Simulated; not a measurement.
Input and command of a calculation (plane waves; scalar-relativistic PAW potentials unless the input names others):

```yaml
crystal:
  lattice:
    - [3.0626456368, 0.0, 0.0]
    - [-1.5313228184, 2.6523289243, 0.0]
    - [0.0, 0.0, 14.325466823]
  atoms:
    - { symbol: Ti, position: [0.6666666667, 0.3333333333, 0.5782954984] }
    - { symbol: Ti, position: [0.3333333333, 0.6666666667, 0.4217045016] }
    - { symbol: Ti, position: [0.3333333333, 0.6666666667, 0.0782954984] }
    - { symbol: Ti, position: [0.6666666667, 0.3333333333, 0.9217045016] }
    - { symbol: Cd, position: [0.6666666667, 0.3333333333, 0.25] }
    - { symbol: Cd, position: [0.3333333333, 0.6666666667, 0.75] }
    - { symbol: C, position: [0.0, 0.0, 0.5] }
    - { symbol: C, position: [0.0, 0.0, 0.0] }
basis:
  ecutwfc: 420
  xc_grid: 4
kpoints:
  mp_grid: { grid: [4, 4, 1] }
hamiltonian:
  xc: pbesol
scf:
  occupations: { method: tetrahedron }
output:
  forces: true
  eigenvalues: true
  stress: true
```

```bash
dft run input.yaml --threads 1 --pin off --max-ram 2560MiB --backend cpu --events-out ev --progress --plain --runs-dir out
```

Abridged log:
```
Warning: output.forces, output.stress, relax.cell or npt_langevin: where a Kohn–Sham band that disperses or a degenerate level is filled in part under the method tetrahedron, the forces or the stress that this run publishes need not agree with its energy (scf.occupations.method in the input reference, under Limitations); prefer a smearing scheme for the forces or the stress
band count auto-derived: 60 (N_el = 96.0; filled up to band 48; 58 by the electrons, moments and atoms)
Pseudopotentials: kind: paw
Pseudopotential: Ti, paw, valence charge 12, recommended cutoff 420 eV (normal)
Pseudopotential: Cd, paw, valence charge 20, recommended cutoff 420 eV (normal)
Pseudopotential: C, paw, valence charge 4, recommended cutoff 420 eV (normal)
Functional definition: PBEsol
Crystal: 8 atoms, lattice volume = 116.368 Å³
Basis set: ecut = 420 eV, 2267 PW (Γ), exchange–correlation on 96×96×384 points (64 copies of the dense FFT grid, shifted against one another)
Bands: 60, of which v1, the nominal top of the filled ones, is band 48 counted from 1 (47 counted from 0)
Symmetry: 24 space group operations
Space group: P63/mmc (ITA 194), of the structure as read, at distance tolerance 4.9e-5 Å
k-points: 4 of 16
Initial density: superposition of atomic densities (neutral atoms: chi_scale 0, normalization atom), corrected by the library's trained network
Initial wavefunctions: pseudopotential atomic-orbital guess
Functional: x = pbesol(κ = 0.804, μ = 0.12345679), c = pbesol(β = 0.046)
SCF iter   1: F=—  HF=-26762.279158 eV  |F-HF|=—  |Δ(HF+E_count)|=         —  Δρ=8.13e-3  dr2=7.57e-2  ethr=1.77e-3  ⟨swp⟩=5.8  Hψ=724  notcnv=0  defer=3
SCF iter   2: F=—  HF=-26762.262333 eV  |F-HF|=—  |Δ(HF+E_count)|=   1.68e-2  Δρ=4.02e-3  dr2=2.76e-2  ethr=7.88e-5  ⟨swp⟩=3.0  Hψ=451  notcnv=0  defer=17
SCF iter   3: F=—  HF=-26762.259046 eV  |F-HF|=—  |Δ(HF+E_count)|=   3.29e-3  Δρ=1.33e-3  dr2=5.45e-3  ethr=2.87e-5  ⟨swp⟩=2.2  Hψ=312  notcnv=0  defer=17
SCF iter   4: F=—  HF=-26762.259625 eV  |F-HF|=—  |Δ(HF+E_count)|=   5.79e-4  Δρ=5.66e-4  dr2=5.93e-4  ethr=5.68e-6  ⟨swp⟩=2.0  Hψ=338  notcnv=0  defer=17
SCF iter   5: F=—  HF=-26762.260406 eV  |F-HF|=—  |Δ(HF+E_count)|=   7.81e-4  Δρ=1.57e-4  dr2=4.42e-5  ethr=6.18e-7  ⟨swp⟩=2.8  Hψ=356  notcnv=0  defer=17
SCF iter   6: F=—  HF=-26762.260473 eV  |F-HF|=—  |Δ(HF+E_count)|=   6.63e-5  Δρ=5.34e-5  dr2=6.43e-6  ethr=4.60e-8  ⟨swp⟩=2.0  Hψ=344  notcnv=0  defer=17
SCF iter   7: F=—  HF=-26762.260524 eV  |F-HF|=—  |Δ(HF+E_count)|=   5.16e-5  Δρ=1.38e-5  dr2=7.81e-7  ethr=6.69e-9  ⟨swp⟩=2.0  Hψ=288  notcnv=0  defer=17
SCF iter   8: F=-26762.260532 eV  HF=-26762.260532 eV  |F-HF|=7.70e-8  |Δ(HF+E_count)|=   7.91e-6  Δρ=4.98e-6  dr2=8.86e-8  ethr=1.04e-10  ⟨swp⟩=5.5  Hψ=915  notcnv=0
SCF 1 converged in 8 iterations: F = -26762.260532 eV  dr2 = 8.86e-8
SCF converged after 8 iterations
Stability not checked: this state was not tested for a lower state beside it, because cold or Methfessel-Paxton smearing, or corrected tetrahedra, fill the levels in a way that the test cannot read (fill_not_monotonic; see scf.lower_state_search)
Free energy (F): -26762.260532 eV
Harris-Foulkes:  -26762.260532 eV  (|F-HF|=7.70e-8)
Internal energy: -26762.232815 eV  (E = F + TS)
E sigma→0 (E₀):  -26762.260532 eV
Entropy (-TS):   -0.027717 eV (-3.465 meV/atom)
Fermi energy:    14.188608 eV
--- Forces (eV/Å), atoms counted from 1 ---
  atom   1  Ti     0.00000000     0.00000000    -0.07570907
  atom   2  Ti     0.00000000     0.00000000     0.07570907
  atom   3  Ti     0.00000000     0.00000000    -0.07570907
  atom   4  Ti     0.00000000     0.00000000     0.07570907
  atom   5  Cd     0.00000000     0.00000000     0.00000000
  atom   6  Cd     0.00000000     0.00000000     0.00000000
  atom   7  C      0.00000000     0.00000000     0.00000000
  atom   8  C      0.00000000     0.00000000     0.00000000
--- Stress (GPa, compression-positive) ---
       -0.210441       0.000000       0.000000
        0.000000      -0.210441       0.000000
        0.000000       0.000000      -1.165437
  P = ⅓ Tr σ = -0.5288 GPa (-5.288 kbar)
```

Apart from outputs, empty bands and the relaxation, which only the reference makes, the input differs from a reference run on usual settings in kpoints.mp_grid.grid: [12, 12, 4] → [4, 4, 1]; scf.occupations.width: 0.1 → not typed; scf.occupations.method: "gaussian" → "tetrahedron"; basis.xc_grid: not typed → 4. The reference, at the same geometry, ended its own course with pressure -0.02 GPa, largest force 0.000 eV/Å, no gap on the mesh. This run converged in 8 SCF iterations with an energy at zero smearing 38.42 meV/atom below the reference's, pressure -0.53 GPa, largest force 0.076 eV/Å, no gap on the mesh. Its k mesh is looser than usual, and the result moved.

It took 4 s on 1 thread of Arm Neoverse V1, with other jobs on the host, peak memory 0.47 GiB.